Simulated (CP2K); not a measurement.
**P2Ru under changes of volume**

One of the cells (14.424 Å³/atom); the others are scaled copies at fixed shape and fractional positions:

```
Ru P
1.0
     5.11690    0.00000    0.00000
     0.00000    5.89150    0.00000
     0.00000    0.00000    2.87090
Ru P
2 4
Direct
  0.50000 0.50000 0.50000
  0.00000 0.00000 0.00000
  0.33830 0.87270 0.50000
  0.66170 0.12730 0.50000
  0.83830 0.62730 0.00000
  0.16170 0.37270 0.00000
```

| Item | Value |
| --- | --- |
| Program | CP2K 2026.2 |
| Functional | PBEsol |
| Potentials or basis | POTENTIAL_UZH Ru GTH-PBE-q16, P GTH-PBE-q5; TZVP-MOLOPT-PBE-GTH basis |
| Density cutoff | 6123 eV |
| k mesh | 5 × 5 × 9 |
| Occupations | fermi-dirac, width 0.05 eV |
| Spin | no spin polarisation |

```csv
volume (Å³/atom),energy over the lowest point (meV/atom),pressure (GPa),gap on the mesh (eV),largest force (eV/Å)
13.559,41.31,15.7,0.67,0.292
13.847,18.29,10.0,0.67,0.251
14.136,4.86,5.0,0.66,0.229
14.424,0.00,0.5,0.65,0.225
14.713,?,?,?,?
15.001,12.48,-7.1,0.63,0.256
15.290,28.27,-10.3,0.62,0.281
```

Task: What does the run at 14.713 Å³/atom give?

Result: Energy over the lowest point 2.81 meV/atom; pressure -3.5 GPa; gap on the mesh 0.64 eV; largest force 0.235 eV/Å.

Worked out: A Birch-Murnaghan fit of order 3 (a polynomial in V^(-2/3)) to the other rows has its minimum at 14.46 Å³/atom with B0 = V·E''(V) = 210 GPa and B' = 4.7 at fixed shape and positions, which overstates the stiffness. It gives 2.83 meV/atom at 14.713 Å³/atom, against the run's 2.81, and -dE/dV = -3.5 GPa, against -3.5. A straight line through the other rows of the gap, of slope -0.446 eV per unit of ln V, gives 0.64 eV, against the run's 0.64.

Energies are extrapolated to zero smearing.

Caveats: the potentials were made for another functional, which shifts forces and pressure; an odd mesh through Γ misses points on the zone boundary, where band edges often lie; the basis of atomic orbitals isn't converged, which shifts pressures, moduli and gaps. Spin-orbit coupling on Ru is left out.

Time and hardware: 7 timed runs behind this (PBEsol single point; inputs of 6 atoms) took 30 to 43 s of wall time each (median 41 s), on 4 MPI ranks of Arm Neoverse V2. Launch command: `OMP_NUM_THREADS=1 mpirun -n 4 cp2k.psmp -i p2ru_eos.inp -o p2ru_eos.out`. The hosts were shared with other jobs, which can slow a run.
